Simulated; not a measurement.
# ZnO: stiffness from a series of strains

```
CELL_PARAMETERS angstrom
3.24940 0.00000 0.00000
-1.62470 2.81406 0.00000
0.00000 0.00000 5.20380
ATOMIC_POSITIONS crystal
Zn 0.33333 0.66667 0.00000
Zn 0.66667 0.33333 0.50000
O 0.33333 0.66667 0.38210
O 0.66667 0.33333 0.88210
```

Atoms are numbered in the order listed.

Structure: COD 9004178, as refined from experiment and not relaxed.

Computed with DFT, PBE, all-electron LAPW, scalar-relativistic.

Settings: a Γ-centred 11×11×6 k mesh, Fermi–Dirac smearing of 0.02 eV, basis error target 0.5 meV/atom, no spin polarisation.

The strain is applied along the Cartesian axes of the cell as listed (the other components stay zero). Fractional coordinates are held (clamped ions).

σ is the change of stress from the unstrained cell, whose pressure is 4.85 GPa (positive in compression); in σ tension is positive, so slopes are stress–strain coefficients at that pressure.

Only quantities that a quadratic follows smoothly over the whole series are listed; rougher ones are left out.

```csv
εxx = εyy,σzz (GPa),σxx (GPa)
-0.0300,-5.07,-13.61
-0.0200,-3.24,-8.55
0.0000,0.00,0.00
0.0100,1.43,3.59
0.0200,2.76,6.78
0.0300,4.00,9.61
```

**Question.** Fit the series and read off the stiffness at zero strain.

**Answer.** Least-squares fits y = p0 + p1 x + p2 x² to the rows give σzz (GPa): p1 = 151, p2 = -590; σxx (GPa): p1 = 386, p2 = -2200. So C13 + C23 = 151 GPa and C11 + C12 = 386 GPa, for these axes.

**Question.** One run, at εxx = εyy = -0.0100, is withheld. Predict its row.

**Answer.** The fits give -1.57, -4.09; the run gave -1.55, -4.03.

Time and hardware: 7 timed runs behind this (inputs of 4 atoms) took 71 s to 2.2 min of wall time each (median 92 s), on one thread of Arm Neoverse V1 or Intel Xeon Platinum 8488C (Sapphire Rapids), where recorded. Launch command of the longest: `dft run input.yaml --threads 1 --pin off --max-ram 4096MiB --backend cpu --events-out ev --progress --plain --runs-dir out`. Some hosts were shared, and the program was a development build.
